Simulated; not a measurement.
# Ga$_{2}$AsP: Seebeck coefficient and carrier response

The calculation used DFT PBEsol, scalar-relativistic, plane waves, PAW. Cutoff 420 eV, 12×12×12 k-points (Γ-centred), Gaussian smearing of 0.02 eV. No spin polarisation.

Equilibrium structure at this level:
```
Ga P As
1.0
     1.96102    1.13220    6.40922
    -1.96102    1.13220    6.40922
     0.00000   -2.26439    6.40922
Ga P As
2 1 1
Cartesian
  0.0000 0.0000 19.1797
  0.0000 0.0000 9.6635
  0.0000 0.0000 12.0194
  0.0000 0.0000 2.3996
```

Constant relaxation time and rigid bands. The levels are interpolated over the whole zone and filled by a Fermi function at the stated temperature, with the chemical potential set by the electron count. The Kohn–Sham gap on the mesh is 0.96 eV and isn't corrected.

Give the Seebeck coefficient (μV/K; xx, yy, zz) and the conductivity masses (m_e; principal values, sorted) at 900 K against doping (cm⁻³).

Results:

```csv
doping,S,m*
n 1e18,-580 -580 -589,both carriers
n 1e19,-403 -403 -409,0.21 0.21 0.30
n 1e20,-245 -245 -249,0.23 0.23 0.33
n 1e21,-122 -122 -131,0.29 0.29 0.41
p 1e18,611 611 638,both carriers
p 1e19,447 447 488,0.35 0.35 0.71
p 1e20,257 257 293,0.36 0.36 0.69
p 1e21,103 103 116,0.42 0.42 0.63
```

Whether Ga2AsP exists in this form wasn't checked.

Cost: 1 run of about 27 core-minutes, on Arm Neoverse V1 (shared hosts).